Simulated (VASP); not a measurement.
# TaAgO3 in VASP: how settings move the PBE single point

Aim: see what changed inputs do to the PBE single point of TaAgO3 (database structure).

Program: VASP 6.6.1. PAW datasets, plane waves. Spin-unpolarised throughout; all numbers are computed.

### Step 1. The system as given

The cell comes from an earlier relaxation with r2SCAN in another program.

It is cubic, Pm-3m (No. 221); a = 3.958 Å in the conventional setting, 12.40 Å³ an atom. Near Ta stand 6 O at 1.98 Å; near Ag stand 12 O at 2.80 Å; near O stand 2 Ta at 1.98 Å and 4 Ag at 2.80 Å.

The structure in full:

```xyz
5
Lattice="3.9577 0.0000 0.0000 0.0000 3.9577 0.0000 0.0000 0.0000 3.9577" Properties=species:S:1:pos:R:3 pbc="T T T"
Ta    0.0000    0.0000    0.0000
Ag    1.9788    1.9788    1.9788
O     0.0000    0.0000    1.9788
O     0.0000    1.9788    0.0000
O     1.9788    0.0000    0.0000
```

### Step 2. The reference run

Input file INCAR:

```
ENCUT = 520.000000
SIGMA = 0.020000
EDIFF = 1.00e-07
GGA = PE
PREC = Accurate
IBRION = -1
ISIF = 2
ISMEAR = -1
NBANDS = 28
NELM = 120
NSW = 0
LASPH = .TRUE.
LCHARG = .FALSE.
LWAVE = .FALSE.
LREAL = .FALSE.
```

Input file KPOINTS:

```
KPOINTS created by Atomic Simulation Environment
0
Gamma
6 6 6
0 0 0
```

Input file POSCAR:

```
Ta Ag O
 1.0000000000000000
     3.9576878906152135   -0.0000000000000000    0.0000000000000000
     0.0000000000000000    3.9576878906152135    0.0000000000000000
     0.0000000000000000    0.0000000000000000    3.9576878906152135
 Ta  Ag  O
   1   1   3
Cartesian
 -0.0000000000000000 -0.0000000000000000 -0.0000000000000000
  1.9788439453076068  1.9788439453076068  1.9788439453076068
  0.0000000000000000  0.0000000000000000  1.9788439453076068
 -0.0000000000000000  1.9788439453076068 -0.0000000000000000
  1.9788439453076068 -0.0000000000000000  0.0000000000000000
```

A file KPOINTS_OPT adds named points for the levels; it doesn't enter the self-consistent loop.

Potentials: the recommended PBE PAW datasets, 40 valence electrons.

The run is started by

```sh
$ mpirun -np 1 vasp_std
```

### Step 3. Altered input 1

Changes to INCAR since step 2:

```diff
@@ -8,3 +8,2 @@
 ISMEAR = -1
-NBANDS = 28
 NELM = 120
@@ -15 +14,2 @@
 LREAL = .FALSE.
+NBANDS = 60
```

KPOINTS is that of step 2.

POSCAR is that of step 2.

### Step 4. Altered input 2

Changes to INCAR since step 2:

```diff
@@ -9,3 +9,2 @@
 NBANDS = 28
-NELM = 120
 NSW = 0
@@ -15 +14,8 @@
 LREAL = .FALSE.
+LDAU = .TRUE.
+LDAUTYPE = 2
+LDAUL = -1 2 -1
+LDAUU = 0 3.0 0
+LDAUJ = 0 0 0
+LMAXMIX = 4
+NELM = 84
```

KPOINTS is that of step 2.

POSCAR is that of step 2.

### Step 5. Altered input 3

Input file INCAR:

```
SIGMA = 0.020000
EDIFF = 1.00e-07
GGA = PE
PREC = Accurate
IBRION = -1
ISIF = 2
ISMEAR = -1
NBANDS = 28
NSW = 0
LASPH = .TRUE.
LCHARG = .FALSE.
LWAVE = .FALSE.
LREAL = .FALSE.
ENCUT = 350
NELM = 72
```

KPOINTS is that of step 2.

POSCAR is that of step 2.

Before running it: what results should come out? Wanted: for each run, changed; ending; energy change; pressure; electronic steps; usable.

**Answer**, as computed:

| run | changed | ending | energy change (meV/atom) | pressure (GPa) | gap on the mesh (eV; negative: overlap) | electronic steps | time | usable |
| --- | --- | --- | --- | --- | --- | --- | --- | --- |
| ref. | – | converged | 0 | 6.3 | 1.75 | 16 | 37 s | yes |
| 1 | NBANDS = 60 | converged | 0.0 | 6.3 | 1.75 | 14 | 59 s | yes |
| 2 | LDAU = .TRUE., LDAUTYPE = 2, LDAUL = -1 2 -1, LDAUU = 0 3.0 0, LDAUJ = 0 0 0, LMAXMIX = 4, NELM = 84 | converged | – | 5.8 | 2.02 | 16 | 37 s | yes |
| 3 | ENCUT = 350, NELM = 72 | converged | -27.3 | -8.6 | 1.74 | 16 | 11 s | no |

**Reading.** Of 3 altered inputs, 1 ended normally on a faulty or unsound input, 2 gave usable results.

Spin-orbit coupling is left out, though the cell holds Ta; it can move the gap.

Time and hardware: 4 timed runs behind this (inputs of 5 atoms) needed 11 to 59 s of wall time each, on one MPI rank of Intel Xeon Platinum 8488C. For example: PBE single point, 37 s. The hosts were shared with other jobs.
